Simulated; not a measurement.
# SrMn2P2 (P-3m1): band structure with LDA

Aim: the band structure of SrMn2P2 with LDA.

All numbers are computed with an electronic-structure code; they aren't measurements. Logs are shortened: lines on timing, memory, paths and dates and some standing lists are left out, and cuts for length are marked.

**1. The crystal as given**

Symmetry: P-3m1, No. 164, trigonal system. The conventional cell has a = 3.852 Å, b = 3.852 Å, c = 7.126 Å, α = 90.00°, β = 90.00°, γ = 120.00°. Sr (site symmetry -3m) is surrounded by 6 P at 3.06 Å. Mn (site symmetry 3m) has 4 P at 2.27 to 2.32 Å as nearest neighbours. P (site symmetry 3m) is surrounded by 4 Mn at 2.27 to 2.32 Å.

The cell is a database's computed one.

**2. Band structure, LDA, non-collinear spin, ferromagnetic start, spin-orbit coupling**

Input file input.yaml:

```yaml
crystal:
  lattice:
    - [3.8517263772, 0.0, 0.0]
    - [-1.9258631886, 3.3356928911, 0.0]
    - [0.0, 0.0, 7.125747]
  atoms:
    - { symbol: Sr, position: [0.0, 0.0, 0.0] }
    - { symbol: Mn, position: [0.3333333333, 0.6666666667, 0.612226], spin: 4.0, spin_axis: [4.0, 0.0, 0.0] }
    - { symbol: Mn, position: [0.6666666667, 0.3333333333, 0.387774], spin: 4.0, spin_axis: [4.0, 0.0, 0.0] }
    - { symbol: P, position: [0.3333333333, 0.6666666667, 0.294059] }
    - { symbol: P, position: [0.6666666667, 0.3333333333, 0.705941] }
hamiltonian:
  xc: lda
  pseudopotentials: { kind: paw_fr }
magnetization:
  noncollinear: true
  spin_orbit: true
kpoints:
  mp_grid: { grid: [6, 6, 3] }
  band_path:
    path:
      - [[0.0, 0.0, 0.0], [0.5, 0.0, 0.0], [0.3333333333, 0.3333333333, 0.0], [0.0, 0.0, 0.0], [0.0, 0.0, 0.5], [0.5, 0.0, 0.5], [0.3333333333, 0.3333333333, 0.5], [0.0, 0.0, 0.5]]
      - [[0.5, 0.0, 0.5], [0.5, 0.0, 0.0]]
      - [[0.3333333333, 0.3333333333, 0.0], [0.3333333333, 0.3333333333, 0.5]]
    npoints: 14
scf:
  occupations: { method: fermi_dirac, width: 0.05 }
  n_extra_bands: 12
output:
  forces: true
  stress: true
  eigenvalues: true
  fatbands: true
  write_density: true
  write_potential: true
  elf: true
  volumetric_format: npy
```

Potentials or basis: built-in PAW.

Launch:

```bash
$ dft run input.yaml --threads 2 --pin off --max-ram 5632MiB --backend cpu --events-out ev --progress --plain --runs-dir out
```

The log of the run:

```text
Warning: output.stress: scf.convergence.dr2_threshold = 1e-7 eV (the SCF's general default) is looser than the 5e-10 eV advised for a printed stress (1e-10 eV for each atom of the cell: 5). What an SCF threshold leaves in a stress goes as its square root, and in the free energy as the threshold itself, and one threshold admits the most on a small cell: of the crystals measured, under no hybrid functional and no lock of the moments, on runs that ended without the residual-converged pass, on stresses that held no estimate of that error, the worst erred by over 100 MPa in a component at 1e-7 eV an atom and by under 5 at 1e-10. Set scf.convergence.dr2_threshold to 5e-10 eV or tighter. The threshold is an SCF's pass mark: one that does not reach it within its budget of iterations ends unconverged, or closes short of it on a stop that the run arms, and scf.convergence.dr2_threshold's page says what that costs each kind of run
Warning: RAYON_NUM_THREADS=2 ignored (pool sized by the plan → 2); use --threads N
scf.n_extra_bands = 12 over 50 filled bands (N_el = 50.0): the run solves 62 bands
Engine: dft, x86_64-unknown-linux-gnu
Pseudopotentials: kind: paw_fr
Pseudopotential: Sr, paw_fr, valence charge 10, recommended cutoff 420 eV (normal), Sr.paw#standard-fr
Pseudopotential: Mn, paw_fr, valence charge 15, recommended cutoff 420 eV (normal), Mn.paw#standard-fr
Pseudopotential: P, paw_fr, valence charge 5, recommended cutoff 420 eV (normal), P.paw#standard-fr
Functional definition: SPW92
  exchange = slater_x
  correlation = pw_c
Crystal: 5 atoms, lattice volume = 91.553 Å³
Basis set: ecut = 420 eV, 1811 PW (Γ)
Bands: 62, of which v1, the nominal top of the filled ones, is band 50 counted from 1 (49 counted from 0)
Symmetry: 4 space group operations
Magnetic group: BNS 12.58 (UNI 65), of the structure as read, at distance tolerance 4.5e-5 Å
k-points: 34 of 108
Projection manifold: j_resolved (fully-relativistic pseudo-atomic orbitals)
Non-local potential: Sr, projectors of the file, l = 0: 3, l = 1: 4, l = 2: 4
Non-local potential: Mn, projectors of the file, l = 0: 3, l = 1: 4, l = 2: 6, l = 3: 2
Non-local potential: P, projectors of the file, l = 0: 2, l = 1: 4, l = 2: 4
PAW form: soft (Blöchl's): semilocal exchange-correlation on the pseudo side does not see the compensation charge
PAW frozen core: Sr, regenerated for the run's functional, and the local potential with it (the file was generated under x = pbe(κ = 0.804, μ = 0.2195149727645171), c = pbe(β = 0.06672455060314922))
PAW frozen core: Mn, regenerated for the run's functional, and the local potential with it (the file was generated under x = pbe(κ = 0.804, μ = 0.2195149727645171), c = pbe(β = 0.06672455060314922))
PAW frozen core: P, regenerated for the run's functional, and the local potential with it (the file was generated under x = pbe(κ = 0.804, μ = 0.2195149727645171), c = pbe(β = 0.06672455060314922))
PAW one-centre angular grid: Sr, 110 points (default); XC on 64 Gauss nodes
PAW one-centre angular grid: Mn, 590 points (default); XC on 64 Gauss nodes
PAW one-centre angular grid: P, 110 points (default); XC on 64 Gauss nodes
Initial density: superposition of atomic densities (chi_scale 0.1, normalization cell, long waves kept (reshape's long-wave potential 0.15 eV rms))
Starting moments: Σ|m| = 8 μB on 2 of 5 sites
Initial wavefunctions: pseudopotential atomic-orbital guess
Functional: x = slater, c = lda
SCF iter   1: F=—  HF=-12582.383568 eV  |F-HF|=—  |Δ(HF+E_count)|=         —  Δρ=1.14e-1  dr2=3.29e0  dr2_m=2.74e0  ethr=3.10e-3  |M|=5.60e0 ∫|m|=6.08e0 μB  |m|>n=0.0e0 m-floor=0.0e0 τ_xc=3.8e-32  β_m=0.30  ⟨swp⟩=11.3  Hψ=12330  notcnv=0  defer=15
preconditioner: auto → Kerker (q_TF=auto, 2.467 Å⁻¹)  [metal: Δε(μ)=0.028 eV  Ē_g=8.266 eV  σ=0.050 eV  W_gap=0.14  n_scr=22 (ndim 8)  ℏωp=22.0 eV  f_vac=0.000  D(μ)=6.76/eV (n_scr^D=68)]
spin=Noncollinear: Kerker preconditioning applied to the charge; magnetization (m_x, m_y, m_z) channels mix plain (no charge-response kernel on spin).
SCF iter   2: F=—  HF=-12582.496209 eV  |F-HF|=—  |Δ(HF+E_count)|=   1.13e-1  Δρ=9.59e-2  dr2=1.48e0  dr2_m=1.93e0  ethr=3.10e-3  |M|=5.19e0 ∫|m|=5.76e0 μB  |m|>n=0.0e0 m-floor=0.0e0 τ_xc=5.8e-20  β_m=0.30  ⟨swp⟩=3.1  Hψ=2880  notcnv=0  defer=68
SCF iter   3: F=—  HF=-12582.469374 eV  |F-HF|=—  |Δ(HF+E_count)|=   2.68e-2  Δρ=8.21e-2  dr2=5.50e-1  dr2_m=1.42e0  ethr=2.96e-3  |M|=4.92e0 ∫|m|=5.50e0 μB  |m|>n=0.0e0 m-floor=0.0e0 τ_xc=9.4e-20  β_m=0.30  ⟨swp⟩=2.9  Hψ=2433  notcnv=0  defer=68
[... 16 lines left out ...]
iter 18 met the thresholds in force, and the SCF goes on: an eigenvalue changes by 0.60 meV, over its tolerance of 0.50 meV (output.eigenvalues, Limitations)
SCF iter  18: F=-12582.815921 eV  HF=-12582.815921 eV  |F-HF|=1.73e-8  |Δ(HF+E_count)|=   9.36e-9  Δρ=4.78e-6  dr2=2.14e-8  dr2_m=1.62e-9  ethr=2.00e-10  |M|=3.61e0 ∫|m|=4.09e0 μB  |m|>n=0.0e0 m-floor=0.0e0 τ_xc=2.5e-19  β_m=0.88  ⟨swp⟩=18.3  Hψ=18616  notcnv=0
SCF iter  19: F=-12582.815921 eV  HF=-12582.815921 eV  |F-HF|=2.07e-10  |Δ(HF+E_count)|=  5.00e-10  Δρ=5.60e-7  dr2=5.52e-10  dr2_m=2.78e-11  ethr=4.28e-11  |M|=3.61e0 ∫|m|=4.09e0 μB  |m|>n=0.0e0 m-floor=0.0e0 τ_xc=2.5e-19  ⟨swp⟩=7.0  Hψ=13076  notcnv=0
SCF 1 converged in 19 iterations: F = -12582.815921 eV  dr2 = 5.52e-10
NSCF: frozen V_eff on 129 k-points
SCF converged after 19 iterations
an eigenvalue changed by more than its tolerance at an iteration that met the thresholds in force, so the SCF went on 1 time: the last check found none over its tolerance
Magnetization: |M| = 3.6141 μB,  M = (+3.6141, +0.0000, +0.0000) μB
Absolute magnetization: 4.0870 μB (∫|m|, with the PAW one-centre terms)
  site 0: m = (-0.0071, -0.0000, -0.0000) μB, |m| = 0.0071 μB  (R = 1.26 Å)
  site 1: m = (+1.7362, -0.0000, +0.0000) μB, |m| = 1.7362 μB  (R = 0.94 Å)
  site 2: m = (+1.7362, +0.0000, +0.0000) μB, |m| = 1.7362 μB  (R = 0.94 Å)
  site 3: m = (-0.0688, -0.0000, -0.0000) μB, |m| = 0.0688 μB  (R = 0.94 Å)
  site 4: m = (-0.0688, +0.0000, -0.0000) μB, |m| = 0.0688 μB  (R = 0.94 Å)
Free energy (F): -12582.815921 eV
Harris-Foulkes:  -12582.815921 eV  (|F-HF|=2.07e-10)
Internal energy: -12582.787141 eV  (E = F + TS)
E sigma→0 (E₀):  -12582.801531 eV
Entropy (-TS):   -0.028780 eV (-5.756 meV/atom)
Fermi energy:    10.618153 eV
--- Per-component energies (eV) ---
  E_band       = -618.322158
  E_kinetic    = 1005.505304
  E_local      = -6430.862738  (includes V_loc(G=0)·N_el)
  E_nonlocal   = 766.686746
  E_hartree    = 2638.531978
  E_xc         = -522.896699
  E_vxc        = -578.293479  (∫ρ·V_xc dr)
  E_paw        = -6163.159068  (= ΣΔE_a)
  E_vpaw       = -658.422791  (= ΣTr[D̂ρ^β])
  E_aug_tail   = -0.000015  (compensation charges beyond the density's cutoff)
  E_ewald      = -3877.893667
  E_core_change = 1.301018  (= ΣΔE_core)
  E_smearing   = -0.028780  (= −TS)
  E_closure    = -0.000000  (closes the sum)
  Σ components = -12582.815921   (vs F -12582.815921, Δ=0.00e0)
--- Forces (eV/Å), atoms counted from 1 ---
  atom   1  Sr     0.00000000     0.00000000     0.00000000
  atom   2  Mn    -0.00000000     0.00051337    -0.28950760
  atom   3  Mn     0.00000000    -0.00051337     0.28950760
  atom   4  P      0.00000000     0.00014026     0.63665528
  atom   5  P     -0.00000000    -0.00014026    -0.63665528
  max |Σ_I F_I| component: 2.17e-18 eV/Å
--- Stress (GPa, compression-positive) ---
       -8.695319       0.000000      -0.000000
        0.000000      -8.702712       0.000794
       -0.000000       0.000794      -8.919040
  P = ⅓ Tr σ = -8.7724 GPa (-87.724 kbar)
--- Band table (eV; the first three rows and the last of 34) ---
  k-point 0: bands = ["-68.6003", "-68.5769", "-66.6747", "-66.6495", "-38.3047", "-38.2453", "-38.0441", "-37.9837", "-37.2816", "-37.2176", "-36.1115", "-36.0450", "-35.7294", "-35.6611", "-35.4756", "-35.4064", "-24.1821", "-24.1771", "-7.0301", "-7.0256", "-5.9623", "-5.9571", "-5.7390", "-5.7390", "-1.1568", "-1.0992", "0.2819", "0.3232", "5.7283", "5.7994", "6.7813", "6.7814", "6.9243", "7.0604", "7.0605", "7.5161", "7.5819", "7.5828", "7.7798", "7.7799", "8.8500", "8.8514", "9.5258", "9.9641", "9.9642", "10.0100", "10.0129", "10.9451", "11.4163", "11.4164", "12.0239", "12.0887", "12.0889", "12.2074", "12.9948", "13.0396", "13.0397", "13.3129", "13.3131", "13.6018", "14.0476", "14.0477"]
  k-point 1: bands = ["-68.6003", "-68.5769", "-66.6747", "-66.6495", "-38.3047", "-38.2453", "-38.0441", "-37.9837", "-37.2816", "-37.2176", "-36.1115", "-36.0450", "-35.7294", "-35.6611", "-35.4756", "-35.4064", "-24.1821", "-24.1771", "-7.0326", "-7.0281", "-5.9676", "-5.9627", "-5.7390", "-5.7390", "-0.9232", "-0.8628", "-0.0262", "0.0084", "5.8886", "6.1636", "6.7344", "6.7344", "6.9828", "7.1101", "7.1105", "7.2352", "7.5000", "7.5001", "7.8683", "7.8684", "8.9033", "8.9049", "9.5350", "9.9089", "9.9090", "10.1069", "10.1098", "11.0166", "11.0928", "11.2990", "11.3010", "11.6075", "12.2017", "12.2017", "12.8383", "12.8384", "12.8683", "12.8684", "13.8491", "13.8492", "14.0489", "14.4859"]
  k-point 2: bands = ["-68.5989", "-68.5782", "-66.6732", "-66.6510", "-38.3018", "-38.2503", "-38.0452", "-37.9833", "-37.2773", "-37.2219", "-36.1083", "-36.0508", "-35.7312", "-35.6601", "-35.4708", "-35.4108", "-24.1715", "-24.1665", "-7.0572", "-7.0530", "-5.9860", "-5.9794", "-5.8200", "-5.8190", "-0.8801", "-0.8255", "0.3526", "0.3904", "5.9760", "6.1022", "6.5436", "6.6444", "6.8950", "7.1275", "7.1507", "7.2127", "7.2199", "7.6543", "7.7364", "7.9015", "8.7713", "8.8324", "9.3755", "9.8105", "9.8554", "9.9384", "9.9391", "10.6314", "11.0129", "11.2934", "11.3091", "11.7604", "11.7893", "11.9541", "12.5283", "12.6192", "12.6732", "12.7311", "12.9187", "12.9222", "13.4202", "13.5821"]
  k-point 33: bands = ["-68.5924", "-68.5846", "-66.6662", "-66.6578", "-38.2956", "-38.2623", "-38.0180", "-38.0147", "-37.2650", "-37.2324", "-36.0974", "-36.0667", "-35.7047", "-35.6983", "-35.4563", "-35.4176", "-24.1393", "-24.1343", "-7.1713", "-7.1694", "-6.1168", "-6.1155", "-5.9311", "-5.9245", "0.1623", "0.2016", "0.5395", "0.5704", "5.6415", "5.9120", "5.9208", "6.1703", "6.9209", "7.1310", "7.2940", "7.4364", "7.5272", "7.7020", "7.8182", "8.0505", "8.3985", "8.6506", "9.0215", "9.2663", "9.4821", "9.5512", "9.7325", "9.8577", "10.0984", "10.1915", "10.4638", "10.5146", "11.0272", "11.1604", "11.2878", "11.5276", "11.9010", "12.0655", "12.1449", "13.2187", "13.6961", "14.1813"]
```

Wall time 1.9 min (2 threads of Intel Xeon Platinum 8375C at 2.90GHz (Ice Lake), shared host); peak memory 1.2 GiB.

What came out:

```
Free energy            : -12582.8159 eV
Pressure               : -8.8 GPa
Largest force          : 0.637 eV/Å
Band gap on the k mesh : none (metal or under the smearing width)
Net moment             : 3.61 μB per cell
Absolute moment        : 4.09 μB per cell
```

Forces in eV/Å, atoms in the order of the input:
```
Sr   0.000  0.000  0.000
Mn   0.000  0.001 -0.290
Mn   0.000 -0.001  0.290
P    0.000  0.000  0.637
P    0.000  0.000 -0.637
```

Levels at the corners of the path, in eV from the Fermi level:
| point | band 47 | band 48 | band 49 | band 50 | band 51 | band 52 | band 53 | band 54 | band 55 | band 56 |
| --- | --- | --- | --- | --- | --- | --- | --- | --- | --- | --- |
| Γ | -0.61 | 0.33 | 0.80 | 0.80 | 1.41 | 1.47 | 1.47 | 1.59 | 2.38 | 2.42 |
| M | -0.80 | -0.70 | -0.67 | -0.62 | -0.40 | 0.15 | 0.18 | 0.21 | 0.59 | 0.79 |
| K | -0.85 | -0.77 | -0.77 | -0.20 | -0.20 | 0.01 | 0.01 | 0.31 | 0.69 | 0.69 |
| Γ | -0.61 | 0.33 | 0.80 | 0.80 | 1.41 | 1.47 | 1.47 | 1.59 | 2.38 | 2.42 |
| A | -0.47 | 0.28 | 0.47 | 0.64 | 0.64 | 0.80 | 1.65 | 1.65 | 2.06 | 2.06 |
| L | -0.81 | -0.74 | -0.69 | -0.50 | -0.38 | -0.26 | 0.49 | 0.57 | 0.89 | 0.93 |
| H | -0.82 | -0.78 | -0.77 | -0.33 | -0.33 | 0.20 | 0.27 | 0.28 | 0.78 | 0.78 |
| A | -0.47 | 0.28 | 0.47 | 0.64 | 0.64 | 0.80 | 1.65 | 1.65 | 2.06 | 2.06 |
| L | -0.81 | -0.74 | -0.69 | -0.50 | -0.38 | -0.26 | 0.49 | 0.57 | 0.89 | 0.93 |
| M | -0.80 | -0.70 | -0.67 | -0.62 | -0.40 | 0.15 | 0.18 | 0.21 | 0.59 | 0.79 |
| K | -0.85 | -0.77 | -0.77 | -0.20 | -0.20 | 0.01 | 0.01 | 0.31 | 0.69 | 0.69 |
| H | -0.82 | -0.78 | -0.77 | -0.33 | -0.33 | 0.20 | 0.27 | 0.28 | 0.78 | 0.78 |

Moments on the atoms (μB; x, y, z):
```
Sr  -0.01  0.00  0.00
Mn   1.72  0.00  0.00
Mn   1.72  0.00  0.00
P    0.01  0.00  0.00
P    0.01  0.00  0.00
```

Caveat: only a ferromagnetic start was run, and an antiferromagnetic order may lie lower in energy; the PAW data sets come from PBE, with cores solved anew for the run's functional, which leaves a small shift of forces and pressure; the thresholds are loose for stress.

**3. How close it comes**

Step 2. The gap isn't set beside the measured one, since this odd mesh misses points on the zone boundary.
